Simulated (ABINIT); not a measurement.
PtS:

```
Pt S
1.0
     3.49446    0.00000    0.00000
     0.00000    3.49446    0.00000
     0.00000    0.00000    6.11629
Pt S
2 2
Direct
  0.00000 0.50000 0.00000
  0.50000 0.00000 0.50000
  0.00000 0.00000 0.25000
  0.00000 0.00000 0.75000
```

The cell comes from a database or a generator and needn't be the stable form of this composition.

Base run:

```yaml
Program: ABINIT 10.8.3 (patched build)
Functional: PBEsol
Potentials_or_basis: JTH PAW PBE v2.0
Cutoff: 544 eV
k_mesh: 8 × 8 × 5
Occupations: fermi-dirac, width 0.05 eV
Spin: no spin polarisation
```

Its results: band gap on the k mesh 0.29 eV, direct; pressure -1.8 GPa.

Problem. After a change of settings the same cell gave: band gap on the k mesh 0.33 eV, direct; pressure 3.6 GPa. Which change was it?
A. functional from PBEsol to LDA; potentials or basis from JTH PAW PBE v2.0 to JTH PAW LDA v2.0
B. functional from PBEsol to PBE
C. functional from PBEsol to r2SCAN; cutoff from 544 eV to 653 eV; fine-grid cutoff from 1088.46 eV to 1251.72 eV

Solution. B.

PBE binds less tightly than PBEsol, so the same cell stands under more pressure.

Caveats: spin-orbit coupling is left out, which moves the levels of the heavy elements; the atomic spheres overlap; the PAW data sets were made with another functional, which shifts forces and pressure a little (some runs).

Wall-clock times with 4 atoms in the input: LDA band structure, 2.1 min; PBE band structure, 2.1 min; PBEsol band structure, 2.3 min; r2SCAN band structure, 7.7 min. They ran on one thread of Intel Xeon 6975P-C (Granite Rapids). Launch command: `abinit run.abi > log 2>&1`. Each time covers all that its run computed. The hosts were shared with other jobs, which can slow a run.
